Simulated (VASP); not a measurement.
# BaZrO3 (Pm-3m) in VASP: a series of runs, part 2 of 2

VASP 6.6.1. The steps go on from the part before.

## Step 4: Single point, PBE

Contents of INCAR:

```
SYSTEM = BaZrO3
PREC     = Accurate       ! precision mode
ENCUT    = 520            ! plane-wave cutoff, eV
EDIFF    = 1E-6           ! SCF threshold, eV
ISMEAR   = 0              ! smearing method
SIGMA    = 0.02           ! smearing width, eV
LREAL    = .FALSE.        ! projectors in reciprocal space
LASPH    = .TRUE.         ! aspherical terms in the spheres
NELM     = 80             ! most SCF steps
ALGO     = Normal         ! electronic algorithm
ISIF     = 2              ! what is computed and relaxed
LWAVE    = .FALSE.        ! write WAVECAR
LCHARG   = .FALSE.        ! write CHGCAR
GGA      = PE             ! functional
NBANDS   = 28             ! bands
```

Contents of KPOINTS:

```
Automatic mesh
0
G
  6 6 6
  0 0 0
```

Contents of POSCAR:

```
BaZrO3
1.0
    4.2268118248      0.0000000000      0.0000000000
    0.0000000000      4.2268118248      0.0000000000
    0.0000000000      0.0000000000      4.2268118248
Ba Zr O
1 1 3
Direct
    0.0000000000      0.0000000000      0.0000000000
    0.5000000000      0.5000000000      0.5000000000
    0.5000000000      0.0000000000      0.5000000000
    0.5000000000      0.5000000000      0.0000000000
    0.0000000000      0.5000000000      0.5000000000
```

Potentials or basis: VASP PAW PBE potentials, release 64 (Ba_sv, Zr_sv, O).

Run with:

```
> cat potpaw_PBE.64/Ba_sv/POTCAR potpaw_PBE.64/Zr_sv/POTCAR potpaw_PBE.64/O/POTCAR > POTCAR
> mpirun -np 1 vasp_std > vasp.out
```

OUTCAR:

```text
SYSTEM = BaZrO3
   PREC = Accurate
   ENCUT = 520
   EDIFF = 1E-6
   ISMEAR = 0
   LREAL = .FALSE.
   LASPH = .TRUE.
   NELM = 80
   ISIF = 2
   GGA = PE

 ion  position               nearest neighbor table
   1  0.000  0.000  0.000-   3 2.99   4 2.99   5 2.99   3 2.99   5 2.99   4 2.99   5 2.99   5 2.99
                             3 2.99   4 2.99   3 2.99   4 2.99   2 3.66   2 3.66   2 3.66   2 3.66
   2  0.500  0.500  0.500-   3 2.11   4 2.11   5 2.11   4 2.11   3 2.11   5 2.11   1 3.66   1 3.66
                             1 3.66   1 3.66   1 3.66   1 3.66   1 3.66   1 3.66
   3  0.500  0.000  0.500-   2 2.11   2 2.11   1 2.99   1 2.99   1 2.99   1 2.99
   4  0.500  0.500  0.000-   2 2.11   2 2.11   1 2.99   1 2.99   1 2.99   1 2.99
   5  0.000  0.500  0.500-   2 2.11   2 2.11   1 2.99   1 2.99   1 2.99   1 2.99

  LATTYP: Found a simple cubic cell.
 ALAT       =     4.2268118248

  Lattice vectors:

 A1 = (   4.2268118248,   0.0000000000,   0.0000000000)
 A2 = (   0.0000000000,   4.2268118248,   0.0000000000)
 A3 = (   0.0000000000,   0.0000000000,   4.2268118248)

Analysis of symmetry for initial positions (statically):
=====================================================================
 Subroutine PRICEL returns:
 Original cell was already a primitive cell.

 Routine SETGRP: Setting up the symmetry group for a
 simple cubic supercell.

 Subroutine GETGRP returns: Found 48 space group operations
 (whereof 48 operations were pure point group operations)
 out of a pool of 48 trial point group operations.

The static configuration has the point symmetry O_h .

Analysis of symmetry for dynamics (positions and initial velocities):
=====================================================================
 Subroutine PRICEL returns:
 Original cell was already a primitive cell.

 Routine SETGRP: Setting up the symmetry group for a
 simple cubic supercell.

 Subroutine GETGRP returns: Found 48 space group operations
 (whereof 48 operations were pure point group operations)
 out of a pool of 48 trial point group operations.

The dynamic configuration has the point symmetry O_h .

 Subroutine INISYM returns: Found 48 space group operations
 (whereof 48 operations are pure point group operations),
 and found     1 'primitive' translations

----------------------------------------------------------------------------------------

                                     Primitive cell

  volume of cell :      75.5160

  direct lattice vectors                    reciprocal lattice vectors
     4.226811825  0.000000000  0.000000000     0.236584935  0.000000000  0.000000000
     0.000000000  4.226811825  0.000000000     0.000000000  0.236584935  0.000000000
     0.000000000  0.000000000  4.226811825     0.000000000  0.000000000  0.236584935

  length of vectors
     4.226811825  4.226811825  4.226811825     0.236584935  0.236584935  0.236584935

  position of ions in fractional coordinates (direct lattice)
     0.000000000  0.000000000  0.000000000
     0.500000000  0.500000000  0.500000000
     0.500000000  0.000000000  0.500000000
     0.500000000  0.500000000  0.000000000
     0.000000000  0.500000000  0.500000000
[... 32 lines left out ...]

 Found     20 irreducible k-points:

 Following reciprocal coordinates:
            Coordinates               Weight
  0.000000  0.000000  0.000000      1.000000
  0.166667  0.000000  0.000000      6.000000
  0.333333  0.000000  0.000000      6.000000
  0.500000  0.000000  0.000000      3.000000
  0.166667  0.166667  0.000000     12.000000
  0.333333  0.166667  0.000000     24.000000
[... 12 lines left out ...]
  0.500000  0.500000  0.333333      6.000000
  0.500000  0.500000  0.500000      1.000000
   k-points           NKPTS =     20   k-points in BZ     NKDIM =     20   number of bands    NBANDS=     28
   number of dos      NEDOS =    301   number of ions     NIONS =      5
   total plane-waves  NPLWV =  32768
   dimension x,y,z NGX =    32 NGY =   32 NGZ =   32
   dimension x,y,z NGXF=    64 NGYF=   64 NGZF=   64
   ions per type =               1   1   3
   NGX,Y,Z   is equivalent  to a cutoff of  12.59, 12.59, 12.59 a.u.
   NGXF,Y,Z  is equivalent  to a cutoff of  25.17, 25.17, 25.17 a.u.
 SYSTEM =  BaZrO3
   PREC   = accura    normal or accurate (medium, high low for compatibility)
   ISTART =      0    job   : 0-new  1-cont  2-samecut
   ICHARG =      2    charge: 1-file 2-atom 10-const
   ISPIN  =      1    spin polarized calculation?
   LNONCOLLINEAR =      F non collinear calculations
   LSORBIT =      F    spin-orbit coupling
   LASPH  =      T    aspherical Exc in radial PAW
   ENCUT  =  520.0 eV  38.22 Ry    6.18 a.u.   7.86  7.86  7.86*2*pi/ulx,y,z
   NELM   =     80;   NELMIN=  2; NELMDL= -5     # of ELM steps
   EDIFF  = 0.1E-05   stopping-criterion for ELM
   LREAL  =      F    real-space projection
   EDIFFG = 0.1E-04   stopping-criterion for IOM
   NSW    =      0    number of steps for IOM
   IBRION =     -1    ionic relax: 0-MD 1-quasi-New 2-CG
   NFREE  =      0    steps in history (QN), initial steepest desc. (CG)
   ISIF   =      2    stress and relaxation
   ISYM   =      2    0-nonsym 1-usesym 2-fastsym
   POTIM  = 0.5000    time-step for ionic-motion
   TEBEG  =    0.0;   TEEND  =   0.0 temperature during run
   PSTRESS=    0.0 pullay stress
   NELECT =      40.0000    total number of electrons
   NUPDOWN=      -1.0000    fix difference up-down
   EMIN   =  10.00;   EMAX   =-10.00  energy-range for DOS
   EFERMI =   0.00;   METHOD = LEGACY
   ISMEAR =     0;   SIGMA  =   0.02  broadening in eV -4-tet -1-fermi 0-gaus
   EFERMI_NEDOS =   21; number of points for ismear=-14 and -15
   IALGO  =     38    algorithm
   IMIX   =      4    mixing-type and parameters
     AMIX     =   0.40;   BMIX     =  1.00
     AMIX_MAG =   1.60;   BMIX_MAG =  1.00
  volume/ion in A,a.u.               =      15.10       101.92
  Fermi-wavevector in a.u.,A,eV,Ry     =   1.324591  2.503115 23.871996  1.754542
  Thomas-Fermi vector in A             =   2.454115
   LORBIT       =      0    0 simple, 1 ext, 2 COOP (PROOUT), +10 PAW based schemes
   GGA     = PE    functional components
   LHFCALC =     F    Hartree Fock is set to
   AEXX    =    0.0000 exact exchange contribution
   IVDW    =     0    specifies the selected vdW correction
   LEPSILON=     F    determine dielectric tensor
   LRPA    =     F    only Hartree local field effects (RPA)
 non-spin polarized calculation
 Gauss-broadening in eV      SIGMA  =   0.02
  energy-cutoff  :      520.00
  volume of cell :       75.52
 maximum number of plane-waves:      2054
 NGX is ok and might be reduce to    32
   NGX = 15   NGY = 15   NGZ = 15

 number of electron      39.9999986 magnetization

 Free energy of the ion-electron system (eV)
  ---------------------------------------------------
  ext. energy  EPLUGINS =         0.00000000
  ---------------------------------------------------
  free energy    TOTEN  =       -41.72333344 eV

  energy without entropy =      -41.72333344  energy(sigma->0) =      -41.72333344

 E-fermi :   3.8056     XC(G=0): -10.6440

 val. band max:        3.6106765063   @ k =   0.5000   0.5000   0.5000
 cond. band min:       6.7436115493   @ k =   0.0000   0.0000   0.0000
 fundamental gap:      3.1329350430
 Fermi energy:         3.8055550184

 k-point     1 :       0.0000    0.0000    0.0000
  band No.  band energies     occupation
      1     -43.5666      2.00000
      2     -21.7841      2.00000
      3     -21.6941      2.00000
      4     -21.6941      2.00000
      5     -21.6941      2.00000
      6     -12.7167      2.00000
[... 609 lines left out ...]
     27      12.5888      0.00000
     28      12.5888      0.00000

------------------------ aborting loop because EDIFF is reached ----------------------------------------

  FORCE on cell =-STRESS in cart. coord.  units (eV):
  Direction    XX          YY          ZZ          XY          YZ          ZX
  --------------------------------------------------------------------------------------
  -------------------------------------------------------------------------------------
  Total        0.4632121      0.4632121      0.4632121      0.0000000      0.0000000      0.0000000
  in kB        9.8276976      9.8276976      9.8276976      0.0000000      0.0000000      0.0000000
  external PRESSURE =       9.8276976 kB  Pullay stress =       0.0000000 kB

 VOLUME and BASIS-vectors are now :
 -----------------------------------------------------------------------------
  energy-cutoff  :      520.00
  volume of cell :       75.52
      direct lattice vectors                 reciprocal lattice vectors
     4.226811825  0.000000000  0.000000000     0.236584935  0.000000000  0.000000000
     0.000000000  4.226811825  0.000000000     0.000000000  0.236584935  0.000000000
     0.000000000  0.000000000  4.226811825     0.000000000  0.000000000  0.236584935

 POSITION                                       TOTAL-FORCE (eV/Angst)
 -----------------------------------------------------------------------------------
      0.00000      0.00000      0.00000         0.000000      0.000000      0.000000
      2.11341      2.11341      2.11341         0.000000      0.000000      0.000000
      2.11341      0.00000      2.11341         0.000000      0.000000      0.000000
      2.11341      2.11341      0.00000         0.000000      0.000000      0.000000
      0.00000      2.11341      2.11341         0.000000      0.000000      0.000000
 -----------------------------------------------------------------------------------
    total drift:                                0.000000     -0.000000     -0.000000

  FREE ENERGIE OF THE ION-ELECTRON SYSTEM (eV)
  ---------------------------------------------------
  free  energy   TOTEN  =       -41.7233334425 eV

  energy  without entropy=      -41.7233334425  energy(sigma->0) =      -41.72333344
```

Wall time 27 s (1 thread of Intel Xeon Platinum 8375C at 2.90GHz (Ice Lake), shared host); peak memory 0.2 GiB.

Results:

* Free energy: -41.7233 eV
* Pressure: 1.0 GPa
* Band gap on the k mesh: 3.13 eV, indirect (least direct gap 3.38 eV)

Caveat: spin-orbit coupling is left out, which moves the levels of the heavy elements. A k mesh can miss the band edges.
